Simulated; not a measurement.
**Two inputs for MgBr2 with hydrogen replacing Br**

Cell: a supercell of MgBr2 (CdI2 type, P-3m1) built from an entry of the Crystallography Open Database (COD) (the entry's cell lengths or inner coordinates differ somewhat from later room-temperature determinations), with all atoms left at the host's positions.

Space group P3m1 (No. 156); a = 7.6200, c = 12.5200 Å, γ = 120.00°.

| site | Wyckoff | site symmetry | x | y | z |
| --- | --- | --- | --- | --- | --- |
| Mg1 | 3d | .m. | 0.8333 | 0.6667 | 0.0000 |
| Mg2 | 3d | .m. | 0.8333 | 0.6667 | 0.5000 |
| Mg5 | 1b | 3m. | 0.3333 | 0.6667 | 0.0000 |
| Mg6 | 1b | 3m. | 0.3333 | 0.6667 | 0.5000 |
| H | 1a | 3m. | 0.0000 | 0.0000 | 0.1250 |
| Br10 | 1a | 3m. | 0.0000 | 0.0000 | 0.6250 |
| Br11 | 3d | .m. | 0.0000 | 0.5000 | 0.1250 |
| Br12 | 3d | .m. | 0.0000 | 0.5000 | 0.6250 |
| Br17 | 3d | .m. | 0.1667 | 0.8333 | 0.3750 |
| Br18 | 3d | .m. | 0.1667 | 0.8333 | 0.8750 |
| Br23 | 1c | 3m. | 0.6667 | 0.3333 | 0.3750 |
| Br24 | 1c | 3m. | 0.6667 | 0.3333 | 0.8750 |

One atom of each set is listed.

Reference run. All values are calculated (DFT, PBE, plane waves and PAW, scalar-relativistic, 420 eV cutoff, Γ-centred 3×3×2 k-points, Fermi–Dirac smearing 0.01 eV), not measured.

Q: The input is changed as follows: `hamiltonian.pseudopotentials`: {kind: paw} → {kind: paw, source: jth}. What happens to V_zz (10²¹ V/m²) and η?

A: 

```csv
site,V_zz reference,η reference,V_zz changed,η changed
Mg1,0.59,0.02,0.62,0.02
H,-0.040,0.00,-0.040,0.00
Br10,-0.84,0.00,-0.83,0.00
Br11,2.20,0.51,2.21,0.49
Br12,-0.81,0.04,-0.80,0.04
Br17,-0.65,0.21,-0.63,0.22
Br18,1.53,0.58,1.56,0.56
Br23,-0.55,0.00,-0.53,0.00
Br24,-0.93,0.00,-0.91,0.00
```

No V_zz moves by more than 0.03. In per cent, |V_zz| changes by +4 on Mg, -4 to +2 on Br (all sites that start above 0.5). Sites with |V_zz| of 0.02 or less aren't listed. The cutoff that the program takes moves with it, from 420 to 900 eV. The changed run reads another set of PAW files. SCF iterations: 7 and 9. New warnings: radial quadrature taken.

On the reference run: The defect repeats with the cell of 24 atoms, so it feels its images: sites between two images don't show the values beside a lone defect, and zeros or small values of η there can come from the images' arrangement. Br and Mg carry a gradient in the pure host already, so the values there aren't the defect's effect alone. The neighbours have not yet relaxed around the defect (largest force 1.4 eV/Å), so a real crystal will differ.

Cost: of two timed runs behind this (inputs of 24 atoms), the shorter needed 49 s of wall time and the longer 2.4 min, on one thread of Arm Neoverse V2. Launch command: `dft run input.yaml --threads 1 --pin off --max-ram 3072MiB --backend cpu --events-out ev --progress --plain --runs-dir out`. The machines were shared with other jobs. The program was a development build.
